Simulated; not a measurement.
**YAs, one cell by several methods**

```
Y As
1.0
     0.00000    2.86407    2.89300
     2.86407    0.00000    2.89300
     2.86407    2.86407    0.00000
Y As
1 1
Direct
  0.00000 0.00000 0.00000
  0.50000 0.50000 0.50000
```

Atom numbers follow the list: Y1, As2.

The cell is COD entry 9008767, as deposited and not checked against the literature; nothing was relaxed. The listed cell was then made from it by scaling, straining or moving an atom.

Methods: DFT, PBEsol, PAW with the program's default frozen-core files, scalar-relativistic; DFT, PBEsol, all-electron LAPW, scalar-relativistic.

For PAW: a Γ-centred 12×12×12 k mesh, Fermi–Dirac smearing of 0.05 eV, cutoff 420 eV, no spin polarisation; the PAW files were made with PBE, and the program remakes their frozen cores for this functional. LAPW targets a basis error of 0.25 meV/atom. The runs share mesh, smearing and spin set-up. Plane-wave (PAW) pressures include the program's estimate of the Pulay term.

Stress and pressure are positive in compression.

The change that made this cell: equal xx and yy strain of -1 %.

PAW results:

| quantity | PAW |
| --- | --- |
| pressure (GPa) | 0.05 |
| stress xx (GPa) | 0.63 |
| stress zz (GPa) | -1.10 |

Question: What does all-electron LAPW give for the same quantities?

Answer: 
| quantity | LAPW |
| --- | --- |
| pressure (GPa) | 0.06 |
| stress xx (GPa) | 0.63 |
| stress zz (GPa) | -1.10 |

Timing: of two timed runs behind this (inputs of 2 atoms), the shorter took 8.4 s of wall time and the longer 49 s, on one thread of Arm Neoverse V1. Launch command: `dft run input.yaml --threads 1 --pin off --max-ram 3072MiB --backend cpu --events-out ev --progress --plain --runs-dir out`. The hosts were shared with other jobs. The program was a development build.
